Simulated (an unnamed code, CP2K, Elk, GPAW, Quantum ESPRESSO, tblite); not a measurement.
# The bulk modulus of MgS

```
CELL_PARAMETERS angstrom
0.00000 2.60165 2.60165
2.60165 0.00000 2.60165
2.60165 2.60165 0.00000
ATOMIC_POSITIONS crystal
S 0.50000 0.50000 0.50000
Mg 0.00000 0.00000 0.00000
```

```tsv
rung	level	program and potentials	cutoff (eV)	k mesh	smearing	core time	chip	bulk modulus (GPa)	notes
GGA	PBE	unnamed code, unnamed-code PAW (earlier soft set)	420	9 × 9 × 9	fermi-dirac 0.05	5.3 s	Intel Xeon	73.9	-
GGA	PBEsol	unnamed code, all-electron LAPW, scalar-relativistic	-	9 × 9 × 9	fermi-dirac 0.05	8.6 s	AMD EPYC 9B45 Zen 5	78.1	-
GGA	PBE	unnamed code, all-electron LAPW, scalar-relativistic	-	9 × 9 × 9	fermi-dirac 0.05	56 s	AMD EPYC 7R43 Zen 3	73.9	-
tight binding or semi-empirical	GFN1-xTB	tblite, the method's own minimal valence basis	-	1 × 1 × 1	fermi-dirac 0.05	-	Arm Neoverse V2	62.9	coarse mesh; Γ point of a 4 × 4 × 4 supercell
GGA + dispersion	BLYP+D3(BJ)	GPAW, PAW data sets generated for this functional	800	7 × 7 × 7	fermi-dirac 0.05	-	Arm Neoverse V1	83.8	-
LDA	LDA	GPAW, PAW data sets generated for this functional	800	7 × 7 × 7	fermi-dirac 0.05	-	Arm Neoverse V1	83.3	-
GGA	PBE	GPAW, GPAW PAW data sets (gpaw-data 1.2.1)	800	7 × 7 × 7	fermi-dirac 0.05	-	Arm Neoverse V1	74.2	-
LDA	LDA	CP2K, GTH_POTENTIALS S GTH-PADE-q6, Mg GTH-PADE-q10; TZVP-MOLOPT-PBE-GTH basis	-	9 × 9 × 9	fermi-dirac 0.1	-	Arm Neoverse V2	79.0	atomic basis
GGA	PBE	GPAW, GPAW PAW data sets (gpaw-data 1.2.1)	800	9 × 9 × 9	fermi-dirac 0.05	-	AMD EPYC 7R43 Zen 3	74.2	-
GGA + dispersion	PBE+D3(BJ)	Quantum ESPRESSO, PseudoDojo 0.4.1 SR PBE standard	1143	9 × 9 × 9	fermi-dirac 0.05	-	Arm Neoverse V2	80.0	-
GGA	PBE	Elk, all-electron APW+lo, large basis	-	9 × 9 × 9	fermi-dirac 0.05	-	Arm Neoverse V1	73.9	-
```

Times are single runs on shared hosts and different chips, so they are rough; meshes, cutoffs and the tasks' sizes weigh on the time. Task: equation of state. All rows: no spin polarisation. Smearing widths are in eV. The cell comes from a database and isn't always the measured one. Meshes differ between rows, which moves values too. Meshes are those of the run's cell of 2 atoms unless a note names another. Runs on faulty files, with rough fits or with known faults for this quantity aren't shown. No row holds spin-orbit coupling.

By rung: LDA 83.3; GGA 73.9 to 78.1; GGA + dispersion 80.0 to 83.8; tight binding or semi-empirical on coarse meshes 62.9; LDA in atomic bases 79.0 (GPa).

The version of Quantum ESPRESSO was 7.5.
